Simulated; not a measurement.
**Ti₅Si₃ — 47Ti nuclear quadrupole resonance**

Cell: a COD entry.

Space group P6_3/mcm (No. 193); a = 7.4650, c = 5.1620 Å, γ = 120.00°.

| site | Wyckoff | site symmetry | x | y | z |
| --- | --- | --- | --- | --- | --- |
| Ti1 | 4d | 3.2 | 0.3333 | 0.6667 | 0.0000 |
| Ti5 | 6g | m2m | 0.2300 | 0.0000 | 0.2500 |
| Si | 6g | m2m | 0.6000 | 0.0000 | 0.2500 |

One atom of each set is listed.

The numbers come from a DFT calculation (PBE, plane waves and PAW, scalar-relativistic, 420 eV cutoff, Γ-centred 5×5×7 k-points, Fermi–Dirac smearing 0.02 eV).

47Ti: I = 5/2, Q = 302.0 mb (year-2017 value). Static lattice, zero field.

Q: At which frequencies do the 47Ti NQR lines lie?

A: For I = 5/2 and η = 0 the lines are 3|C_Q|/20 and twice that; η pulls their ratio below 2.

```tsv
site	atoms	V_zz (10²¹ V/m²)	C_Q (MHz)	η	line frequencies (MHz)
Ti1	4	-1.56	-11.4	0.00	1.71, 3.43
Ti5	6	-3.35	-24.5	0.03	3.67, 7.34
```

Q: And for Ti-49 (I = 7/2, Q = 247.0 mb) on Ti5?

A: C_Q scales with Q to -20.0 MHz, with lines at 1.44, 2.86, 4.29 MHz.

An axis of threefold or higher order runs through Ti1, so V_zz lies along it and η is zero.

The largest force is 1.2 eV/Å, so the atoms aren't at the calculated equilibrium and relaxing them would move these values. The run finds no gap above 0.1 eV (a metal, or nearly one), so the gradients can move by 10 % or more with the k-mesh.

Time and hardware: the run behind this (16 atoms in its input) needed 4 s on 4 threads of AMD EPYC 9R45 (Zen 5), with a peak memory of 1.1 GiB. Launch command: `dft run input.yaml --threads 4 --pin off --max-ram 8192MiB --backend cpu --events-out ev --progress --plain --runs-dir out`. The host was shared, and the program was a development build.
